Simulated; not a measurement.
# Na₂Te: what the electron mass says about interband coupling

Level of theory: DFT PBE, scalar-relativistic, plane waves, PAW.

Cutoff 420 eV; k points 6×6×6 on the computed 3-atom cell (Γ-centred); Gaussian smearing, width 0.02 eV; no spin polarisation.

Relaxed cell: Fm-3m, a = 7.332 Å, b = 7.332 Å, c = 7.332 Å, α = 90.00°, β = 90.00°, γ = 90.00°, 3 atoms in the primitive cell. Whether it is the stable form of this composition wasn't checked.

The direct gap at Γ is 2.030 eV, and at Γ the conduction band has a mass of 0.2150 mₑ and the lightest hole 0.2937 mₑ, both along x.

Problem. Use two-band k·p theory to get the Kane energy. As an exercise, what mass follows if the true gap is 1.5 times the computed one (semilocal functionals can miss by more, threefold or worse in zinc and cadmium oxides)?

Solution. Coupling to the valence top alone gives mₑ/m* = 1 + E_P/E_g, so E_P = E_g (mₑ/m* − 1) = 2.030 × (4.65 − 1) = 7.4 eV. The light hole is the mirror band, mₑ/mₗₕ = E_P/E_g − 1, and gives 8.9 eV; the spread shows what other bands add. Fits to experiment give about 15 to 31 eV for common tetrahedral semiconductors; the figure from the electron is a net one, lowered by higher conduction bands, and semilocal functionals tend to give less. With E_P fixed and E_g = 3.05 eV the mass becomes 0.291 mₑ: in this model the mass grows with the gap, in proportion where E_P ≫ E_g, which is why functionals that close gaps give light electrons. A correction that opens the gap also strengthens the coupling, so the true mass usually rises less. Remote bands and spin-orbit splitting are left out of the model.

Spin-orbit coupling is left out, which matters for the bands of heavy elements.

Cost: 3 runs of about 0.43 core-minutes in all, on Arm Neoverse V2 (shared hosts).